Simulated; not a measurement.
# MgSe: input, output and frames of a trajectory

Computed with DFT PBEsol, scalar-relativistic, plane waves, PAW. The runs took a 420 eV cutoff, a shifted (0.5, 0.5, 0.5 steps) 2×2×2 mesh and Fermi–Dirac smearing (0.1 eV). The mesh is coarse. No spin polarisation.

16 atoms, starting at 1.04 times the perfect crystal's volume (space group P6_3mc, the cell as given, not relaxed at this level); Langevin thermostat at 1200 K (friction 0.02 fs⁻¹), fixed cell; 17 steps of 6 fs. The run is short and not equilibrated. The time step is on the long side.

Self-consistency was reached.

Time: 3.6 min on 4 threads of Arm Neoverse N1 (shared host), peak memory 1.4 GiB.

Command:
```bash
dft run input.yaml --threads 4 --pin off --max-ram 5120MiB --backend cpu --events-out ev --progress --plain --runs-dir out
```

Input:
```yaml
crystal:
  lattice:
    - [4.2770192051, 0.0, -6.9064217727]
    - [4.2770192051, 0.0, 6.9064217727]
    - [-4.277019205, -7.4080145682, 0.0]
  atoms:
    - { symbol: Mg, position: [0.9175105467, 0.4158227867, 0.3333333333] }
    - { symbol: Mg, position: [0.4175105467, 0.9158227867, 0.3333333333] }
    - { symbol: Mg, position: [0.9175105467, 0.4158227867, 0.8333333333] }
    - { symbol: Mg, position: [0.4175105467, 0.9158227867, 0.8333333333] }
    - { symbol: Mg, position: [0.3341772133, 0.3324894533, 0.1666666667] }
    - { symbol: Mg, position: [0.8341772133, 0.8324894533, 0.1666666667] }
    - { symbol: Mg, position: [0.3341772133, 0.3324894533, 0.6666666667] }
    - { symbol: Mg, position: [0.8341772133, 0.8324894533, 0.6666666667] }
    - { symbol: Se, position: [0.7283227867, 0.6050105467, 0.3333333333] }
    - { symbol: Se, position: [0.2283227867, 0.1050105467, 0.3333333333] }
    - { symbol: Se, position: [0.7283227867, 0.6050105467, 0.8333333333] }
    - { symbol: Se, position: [0.2283227867, 0.1050105467, 0.8333333333] }
    - { symbol: Se, position: [0.6449894533, 0.0216772133, 0.1666666667] }
    - { symbol: Se, position: [0.1449894533, 0.5216772133, 0.1666666667] }
    - { symbol: Se, position: [0.6449894533, 0.0216772133, 0.6666666667] }
    - { symbol: Se, position: [0.1449894533, 0.5216772133, 0.6666666667] }
basis:
  ecutwfc: 420
kpoints:
  mp_grid: { grid: [2, 2, 2], shift: [0.5, 0.5, 0.5] }
hamiltonian:
  xc: pbesol
scf:
  occupations: { method: fermi_dirac, width: 0.1034 }
  lower_state_search: "off"
  convergence: { dr2_threshold: 1.0e-07 }
output:
  forces: true
  stress: true
md:
  timestep: 6.0
  n_steps: 17
  ensemble: nvt_langevin
  temperature: 1200.0
  initial_velocities: maxwell_boltzmann
  seed: 94194
  friction: 0.02
```

Output (its end):
```
...
SCF converged after 7 iterations
Free energy (F): -58707.364191 eV
Harris-Foulkes:  -58707.364191 eV  (|F-HF|=4.30e-8)
Internal energy: -58707.364190 eV  (E = F + TS)
E sigma→0 (E₀):  -58707.364191 eV
Entropy (-TS):   -0.000001 eV (-0.000 meV/atom)
Fermi energy:    5.548909 eV
--- Per-component energies (eV) ---
  E_band       = -6275.280570
  E_kinetic    = 1560.717890
  E_local      = -35932.239329  (includes V_loc(G=0)·N_el)
  E_nonlocal   = -3979.257354
  E_hartree    = 15813.404083
  E_xc         = -1058.732808
  E_vxc        = -1085.860092  (∫ρ·V_xc dr)
  E_paw        = -17189.276732  (= ΣΔE_a)
  E_vpaw       = 1534.549444  (= ΣTr[D̂ρ^β])
  E_aug_tail   = -0.004787  (compensation charges beyond the density's cutoff)
  E_ewald      = -17930.513654
  E_core_change = 8.538502  (= ΣΔE_core)
  E_smearing   = -0.000001  (= −TS)
  E_closure    = -0.000000  (closes the sum)
  Σ components = -58707.364191   (vs F -58707.364191, Δ=0.00e0)
--- Forces (eV/Å), atoms counted from 1 ---
  atom   1  Mg    -2.49602013    -1.34837918     0.30796729
  atom   2  Mg     0.82019287     0.00343827     0.50793254
  atom   3  Mg    -1.13615043    -0.46417233    -0.48495577
  atom   4  Mg    -0.31922163    -0.04299825    -0.16217747
  atom   5  Mg    -0.03993645     0.08486210     0.06619458
  atom   6  Mg     1.68650866     1.60811260     1.26840126
  atom   7  Mg    -0.04080021    -0.69804607     0.59576883
  atom   8  Mg     0.30433678    -0.17904610     0.07895535
  atom   9  Se    -1.33570836    -0.06143321    -1.05756242
  atom  10  Se     0.46443722     0.88477330    -0.83562290
  atom  11  Se    -0.72898152    -0.88318572     0.64005191
  atom  12  Se    -0.04453967    -0.08047772     0.10764710
  atom  13  Se    -0.03883983     0.40812302    -0.15274007
  atom  14  Se     0.89400679     1.49244421    -0.94594689
  atom  15  Se     0.12801112    -1.19299038     0.45423790
  atom  16  Se     1.88268670     0.46901353    -0.38812970
  max |Σ_I F_I| component: 3.81e-5 eV/Å
--- Stress (GPa, compression-positive) ---
        0.416491       1.270435      -0.640904
        1.270434      -0.791525      -0.392173
       -0.640904      -0.392173      -1.756256
  P = ⅓ Tr σ = -0.7104 GPa (-7.104 kbar)
--- MD trajectory: 17 steps, t = 0.0 → 102.0 fs ---
  final state: T = 1263.2 K   F+E_penalty+E_count = -58707.36419133 eV   E_kin = 2.612547 eV
```

Frames along the run (Å, eV/Å; dE is the potential energy from the first frame):

```xyz
16
Lattice="4.277 0.000 -6.906 4.277 0.000 6.906 -4.277 -7.408 0.000" Properties=species:S:1:pos:R:3:forces:R:3 pbc="T T T" time_fs=0.00 dE_eV=0.0000 T_K=1125
Mg    4.277   -2.469   -3.465    0.000    0.002   -0.010
Mg    4.277   -2.469    3.442    0.000    0.002   -0.010
Mg    2.139   -6.173   -3.465    0.000    0.002   -0.010
Mg    2.139   -6.173    3.442    0.000    0.002   -0.010
Mg    2.139   -1.235   -0.012    0.000   -0.002   -0.010
Mg    6.416   -1.235   -0.012    0.000   -0.002   -0.010
Mg    0.000   -4.939   -0.012    0.000   -0.002   -0.010
Mg    4.277   -4.939   -0.012    0.000   -0.002   -0.010
Se    4.277   -2.469   -0.852    0.000    0.014    0.010
Se    0.000   -2.469   -0.852    0.000    0.014    0.010
Se    2.139   -6.173   -0.852    0.000    0.014    0.010
Se   -2.139   -6.173   -0.852    0.000    0.014    0.010
Se    2.139   -1.235   -4.305    0.000   -0.014    0.010
Se    2.139   -1.235    2.602    0.000   -0.014    0.010
Se    0.000   -4.939   -4.305    0.000   -0.014    0.010
Se    0.000   -4.939    2.602    0.000   -0.014    0.010
16
Lattice="4.277 0.000 -6.906 4.277 0.000 6.906 -4.277 -7.408 0.000" Properties=species:S:1:pos:R:3:forces:R:3 pbc="T T T" time_fs=6.00 dE_eV=0.1006 T_K=922
Mg    4.268   -2.486   -3.399    0.054    0.011   -0.332
Mg    4.235   -2.452    3.411    0.212   -0.047    0.045
Mg    2.120   -6.217   -3.480    0.114    0.339    0.037
Mg    2.129   -6.189    3.475   -0.038    0.095   -0.144
Mg    2.078   -1.199    0.050    0.188   -0.246   -0.454
Mg    6.438   -1.197    0.022   -0.048   -0.311   -0.040
Mg    0.023   -4.944   -0.064   -0.025   -0.077    0.233
Mg    4.287   -4.888    0.003   -0.023   -0.190   -0.144
Se    4.281   -2.462   -0.873   -0.059    0.230    0.487
Se    0.002   -2.489   -0.869   -0.070    0.151   -0.020
Se    2.158   -6.213   -0.866    0.048    0.288    0.000
Se   -2.136   -6.197   -0.835   -0.041    0.217    0.018
Se    2.170   -1.242   -4.282   -0.190   -0.001   -0.014
Se    2.121   -1.208    2.573   -0.080   -0.288    0.305
Se    0.001   -4.941   -4.318   -0.104    0.011    0.150
Se   -0.013   -4.919    2.613    0.062   -0.183   -0.127
16
Lattice="4.277 0.000 -6.906 4.277 0.000 6.906 -4.277 -7.408 0.000" Properties=species:S:1:pos:R:3:forces:R:3 pbc="T T T" time_fs=18.00 dE_eV=0.7455 T_K=917
Mg    4.214   -2.534   -3.268    0.318    0.109   -1.120
Mg    4.171   -2.477    3.415    0.379    0.163   -0.161
Mg    2.067   -6.281   -3.474    0.330    0.836    0.072
Mg    2.088   -6.216    3.448   -0.087    0.271    0.009
Mg    1.956   -1.174    0.111    0.530   -0.466   -0.968
Mg    6.504   -1.112    0.089   -0.195   -1.142   -0.013
Mg    0.047   -4.999   -0.155   -0.075   -0.003    0.595
Mg    4.305   -4.870    0.073    0.093   -0.124   -0.797
Se    4.271   -2.455   -0.892    0.079    0.280    1.637
Se    0.040   -2.538   -0.910   -0.389    0.226    0.102
Se    2.190   -6.274   -0.867    0.122    0.847   -0.142
Se   -2.103   -6.257   -0.821   -0.273    0.549   -0.198
Se    2.242   -1.253   -4.232   -0.662   -0.006   -0.195
Se    2.087   -1.159    2.533   -0.060   -0.895    0.857
Se   -0.002   -4.943   -4.353   -0.240   -0.047    0.687
Se   -0.058   -4.871    2.639    0.131   -0.598   -0.365
16
Lattice="4.277 0.000 -6.906 4.277 0.000 6.906 -4.277 -7.408 0.000" Properties=species:S:1:pos:R:3:forces:R:3 pbc="T T T" time_fs=24.00 dE_eV=1.1815 T_K=949
Mg    4.190   -2.545   -3.198    0.425    0.036   -1.800
Mg    4.153   -2.508    3.430    0.347    0.378   -0.238
Mg    2.015   -6.294   -3.485    0.594    0.859    0.205
Mg    2.090   -6.231    3.421   -0.224    0.384    0.094
Mg    1.910   -1.160    0.110    0.638   -0.626   -0.963
Mg    6.531   -1.107    0.135   -0.240   -1.127   -0.189
Mg    0.051   -5.035   -0.167   -0.042    0.076    0.693
Mg    4.323   -4.883    0.125    0.114   -0.020   -1.340
Se    4.243   -2.458   -0.895    0.240    0.241    2.420
Se    0.075   -2.568   -0.924   -0.609    0.189    0.160
Se    2.215   -6.270   -0.858    0.113    0.688   -0.157
Se   -2.081   -6.297   -0.826   -0.353    0.813   -0.324
Se    2.264   -1.261   -4.204   -0.777   -0.019   -0.270
Se    2.085   -1.148    2.509   -0.026   -1.037    1.063
Se    0.008   -4.937   -4.363   -0.376   -0.097    1.017
Se   -0.078   -4.849    2.642    0.176   -0.738   -0.369
16
Lattice="4.277 0.000 -6.906 4.277 0.000 6.906 -4.277 -7.408 0.000" Properties=species:S:1:pos:R:3:forces:R:3 pbc="T T T" time_fs=36.00 dE_eV=1.7854 T_K=730
Mg    4.194   -2.524   -3.097    0.603   -0.165   -2.896
Mg    4.147   -2.556    3.483    0.268    0.677   -0.462
Mg    1.931   -6.275   -3.496    1.221    0.323    0.356
Mg    2.121   -6.235    3.426   -0.428    0.321   -0.153
Mg    1.818   -1.177    0.049    1.196   -0.594    0.043
Mg    6.572   -1.173    0.211   -0.330   -0.551   -0.711
Mg    0.076   -5.145   -0.188    0.010    0.515    0.908
Mg    4.430   -4.934    0.123   -0.099    0.197   -1.406
Se    4.186   -2.454   -0.872    0.467    0.096    3.426
Se    0.133   -2.581   -0.917   -1.314   -0.497    0.008
Se    2.261   -6.228   -0.835    0.247   -0.062   -0.115
Se   -2.039   -6.376   -0.841   -0.356    1.195   -0.466
Se    2.301   -1.303   -4.192   -0.914    0.215   -0.038
Se    2.090   -1.177    2.504   -0.024   -0.736    0.864
Se    0.055   -4.924   -4.366   -0.795   -0.032    0.878
Se   -0.087   -4.800    2.621    0.247   -0.901   -0.236
16
Lattice="4.277 0.000 -6.906 4.277 0.000 6.906 -4.277 -7.408 0.000" Properties=species:S:1:pos:R:3:forces:R:3 pbc="T T T" time_fs=42.00 dE_eV=1.8801 T_K=719
Mg    4.205   -2.504   -3.108    0.698   -0.173   -2.362
Mg    4.159   -2.565    3.520    0.212    0.683   -0.701
Mg    1.923   -6.274   -3.506    1.364    0.234    0.484
Mg    2.138   -6.243    3.450   -0.445    0.329   -0.392
Mg    1.812   -1.193    0.030    1.253   -0.686    0.315
Mg    6.563   -1.213    0.242   -0.328   -0.293   -1.135
Mg    0.077   -5.206   -0.185    0.127    0.776    0.973
Mg    4.521   -4.966    0.101   -0.395    0.284   -1.105
Se    4.172   -2.464   -0.845    0.545    0.012    2.864
Se    0.139   -2.589   -0.921   -1.435   -0.658    0.177
Se    2.260   -6.210   -0.837    0.456   -0.339   -0.061
Se   -2.013   -6.411   -0.851   -0.391    1.203   -0.490
Se    2.316   -1.318   -4.213   -0.980    0.324    0.308
Se    2.102   -1.180    2.504   -0.019   -0.715    0.767
Se    0.076   -4.922   -4.352   -0.955    0.026    0.556
Se   -0.089   -4.780    2.611    0.295   -1.007   -0.198
16
Lattice="4.277 0.000 -6.906 4.277 0.000 6.906 -4.277 -7.408 0.000" Properties=species:S:1:pos:R:3:forces:R:3 pbc="T T T" time_fs=48.00 dE_eV=1.9212 T_K=865
Mg    4.231   -2.497   -3.174    0.787   -0.108   -1.084
Mg    4.183   -2.565    3.542    0.184    0.685   -0.785
Mg    1.925   -6.274   -3.512    1.422    0.225    0.612
Mg    2.156   -6.260    3.464   -0.435    0.367   -0.556
Mg    1.807   -1.198    0.039    1.222   -0.929    0.390
Mg    6.545   -1.252    0.261   -0.366   -0.146   -1.564
Mg    0.081   -5.254   -0.185    0.128    0.954    1.009
Mg    4.606   -5.018    0.088   -0.708    0.486   -0.851
Se    4.172   -2.485   -0.808    0.601   -0.057    1.728
Se    0.135   -2.592   -0.914   -1.429   -0.705    0.259
Se    2.253   -6.198   -0.844    0.667   -0.537   -0.021
Se   -1.999   -6.451   -0.860   -0.287    1.255   -0.558
Se    2.339   -1.331   -4.241   -1.079    0.445    0.656
Se    2.119   -1.177    2.510    0.009   -0.731    0.729
Se    0.096   -4.914   -4.333   -1.068    0.008    0.285
Se   -0.097   -4.763    2.602    0.352   -1.213   -0.248
16
Lattice="4.277 0.000 -6.906 4.277 0.000 6.906 -4.277 -7.408 0.000" Properties=species:S:1:pos:R:3:forces:R:3 pbc="T T T" time_fs=60.00 dE_eV=2.1399 T_K=822
Mg    4.331   -2.502   -3.335    0.707    0.192    0.683
Mg    4.217   -2.538    3.576    0.285    0.507   -0.874
Mg    2.012   -6.274   -3.522    0.948    0.636    0.686
Mg    2.187   -6.319    3.492   -0.297    0.509   -0.930
Mg    1.777   -1.196    0.115    1.142   -1.082    0.066
Mg    6.516   -1.347    0.283   -0.480    0.052   -1.963
Mg    0.067   -5.341   -0.209    0.316    1.252    1.069
Mg    4.704   -5.096    0.067   -1.203    0.943   -0.397
Se    4.191   -2.508   -0.743    0.637   -0.109    0.373
Se    0.108   -2.596   -0.899   -1.183   -0.617    0.499
Se    2.251   -6.165   -0.858    0.925   -0.814    0.042
Se   -1.987   -6.485   -0.892   -0.296    0.749   -0.407
Se    2.369   -1.376   -4.252   -1.163    0.655    0.960
Se    2.163   -1.182    2.552    0.062   -0.653    0.594
Se    0.118   -4.880   -4.300   -0.859   -0.417    0.090
Se   -0.122   -4.728    2.587    0.458   -1.803   -0.489
16
Lattice="4.277 0.000 -6.906 4.277 0.000 6.906 -4.277 -7.408 0.000" Properties=species:S:1:pos:R:3:forces:R:3 pbc="T T T" time_fs=66.00 dE_eV=1.9237 T_K=1313
Mg    4.422   -2.474   -3.392    0.236    0.035    0.936
Mg    4.226   -2.488    3.571    0.514    0.225   -0.662
Mg    2.097   -6.270   -3.507    0.512    0.833    0.602
Mg    2.211   -6.320    3.489   -0.219    0.482   -1.037
Mg    1.822   -1.199    0.178    0.794   -1.169   -0.538
Mg    6.499   -1.409    0.257   -0.382    0.144   -1.557
Mg    0.059   -5.359   -0.196    0.457    1.279    0.986
Mg    4.711   -5.102    0.056   -1.218    0.921   -0.221
Se    4.205   -2.518   -0.712    0.603   -0.086    0.043
Se    0.093   -2.614   -0.886   -0.820   -0.336    0.596
Se    2.263   -6.152   -0.866    0.865   -0.854    0.117
Se   -1.979   -6.489   -0.914   -0.418    0.504   -0.197
Se    2.369   -1.395   -4.236   -1.003    0.680    0.705
Se    2.194   -1.203    2.582    0.124   -0.347    0.626
Se    0.128   -4.856   -4.282   -0.622   -0.635    0.057
Se   -0.133   -4.731    2.581    0.577   -1.676   -0.456
16
Lattice="4.277 0.000 -6.906 4.277 0.000 6.906 -4.277 -7.408 0.000" Properties=species:S:1:pos:R:3:forces:R:3 pbc="T T T" time_fs=78.00 dE_eV=1.5364 T_K=1351
Mg    4.657   -2.375   -3.417   -1.820   -1.024    1.097
Mg    4.264   -2.446    3.509    1.066   -0.041    0.130
Mg    2.257   -6.225   -3.450   -0.236    0.679    0.370
Mg    2.249   -6.267    3.430   -0.184    0.262   -0.859
Mg    1.954   -1.234    0.255    0.338   -0.872   -1.267
Mg    6.427   -1.505    0.140    0.238    0.448   -0.267
Mg    0.068   -5.255   -0.161    0.479    0.790    0.610
Mg    4.688   -5.083   -0.001   -1.009    0.474    0.185
Se    4.248   -2.586   -0.636    0.211    0.179   -0.520
Se    0.079   -2.644   -0.844   -0.393    0.089    0.261
Se    2.320   -6.164   -0.869    0.307   -0.755    0.336
Se   -1.978   -6.463   -0.947   -0.184    0.191    0.165
Se    2.373   -1.394   -4.198   -0.429    0.522    0.043
Se    2.256   -1.247    2.653    0.814    0.859    0.149
Se    0.135   -4.806   -4.255   -0.251   -1.077   -0.148
Se   -0.145   -4.761    2.572    1.054   -0.723   -0.286
16
Lattice="4.277 0.000 -6.906 4.277 0.000 6.906 -4.277 -7.408 0.000" Properties=species:S:1:pos:R:3:forces:R:3 pbc="T T T" time_fs=84.00 dE_eV=1.5622 T_K=1374
Mg    4.717   -2.341   -3.378   -2.412   -1.321    1.019
Mg    4.297   -2.450    3.485    1.227   -0.077    0.351
Mg    2.337   -6.217   -3.400   -0.570    0.502    0.113
Mg    2.245   -6.248    3.406   -0.146    0.226   -0.739
Mg    2.008   -1.283    0.252    0.237   -0.554   -1.176
Mg    6.382   -1.553    0.041    0.756    0.753    0.392
Mg    0.085   -5.183   -0.156    0.361    0.351    0.515
Mg    4.661   -5.085   -0.022   -0.791    0.189    0.355
Se    4.271   -2.624   -0.610   -0.237    0.241   -0.786
Se    0.066   -2.665   -0.815   -0.242    0.324   -0.006
Se    2.356   -6.168   -0.870    0.010   -0.735    0.491
Se   -1.981   -6.441   -0.952   -0.024    0.034    0.271
Se    2.377   -1.374   -4.195   -0.280    0.397   -0.200
Se    2.294   -1.270    2.683    0.947    1.224   -0.212
Se    0.137   -4.791   -4.265   -0.145   -1.246   -0.133
Se   -0.152   -4.781    2.562    1.310   -0.309   -0.252
16
Lattice="4.277 0.000 -6.906 4.277 0.000 6.906 -4.277 -7.408 0.000" Properties=species:S:1:pos:R:3:forces:R:3 pbc="T T T" time_fs=96.00 dE_eV=1.9546 T_K=1154
Mg    4.745   -2.267   -3.275   -2.745   -1.481    0.655
Mg    4.378   -2.439    3.478    1.103    0.003    0.476
Mg    2.440   -6.158   -3.289   -0.969   -0.137   -0.519
Mg    2.229   -6.201    3.330   -0.185    0.157   -0.384
Mg    2.100   -1.344    0.122    0.073   -0.064   -0.266
Mg    6.331   -1.643   -0.133    1.731    1.490    1.173
Mg    0.140   -5.082   -0.163    0.007   -0.448    0.578
Mg    4.563   -5.088    0.022   -0.037   -0.265    0.309
Se    4.309   -2.665   -0.576   -1.299    0.044   -1.153
Se    0.021   -2.681   -0.736    0.198    0.749   -0.589
Se    2.402   -6.153   -0.848   -0.432   -0.812    0.757
Se   -1.977   -6.378   -0.963   -0.027   -0.006    0.249
Se    2.388   -1.335   -4.235   -0.163    0.281   -0.206
Se    2.331   -1.321    2.730    1.048    1.610   -0.913
Se    0.103   -4.749   -4.304    0.014   -1.345    0.139
Se   -0.176   -4.800    2.543    1.684    0.223   -0.307
16
Lattice="4.277 0.000 -6.906 4.277 0.000 6.906 -4.277 -7.408 0.000" Properties=species:S:1:pos:R:3:forces:R:3 pbc="T T T" time_fs=102.00 dE_eV=2.1181 T_K=1263
Mg    4.732   -2.245   -3.210   -2.496   -1.348    0.308
Mg    4.431   -2.425    3.475    0.820    0.003    0.508
Mg    2.479   -6.139   -3.253   -1.136   -0.464   -0.485
Mg    2.242   -6.154    3.284   -0.319   -0.043   -0.162
Mg    2.139   -1.354    0.039   -0.040    0.085    0.066
Mg    6.332   -1.643   -0.198    1.687    1.608    1.268
Mg    0.153   -5.055   -0.144   -0.041   -0.698    0.596
Mg    4.527   -5.117    0.081    0.304   -0.179    0.079
Se    4.314   -2.683   -0.580   -1.336   -0.061   -1.058
Se    0.001   -2.684   -0.685    0.464    0.885   -0.836
Se    2.427   -6.147   -0.814   -0.729   -0.883    0.640
Se   -1.973   -6.336   -0.955   -0.045   -0.080    0.108
Se    2.384   -1.337   -4.248   -0.039    0.408   -0.153
Se    2.341   -1.331    2.755    0.894    1.492   -0.946
Se    0.075   -4.738   -4.330    0.128   -1.193    0.454
Se   -0.192   -4.815    2.540    1.883    0.469   -0.388
```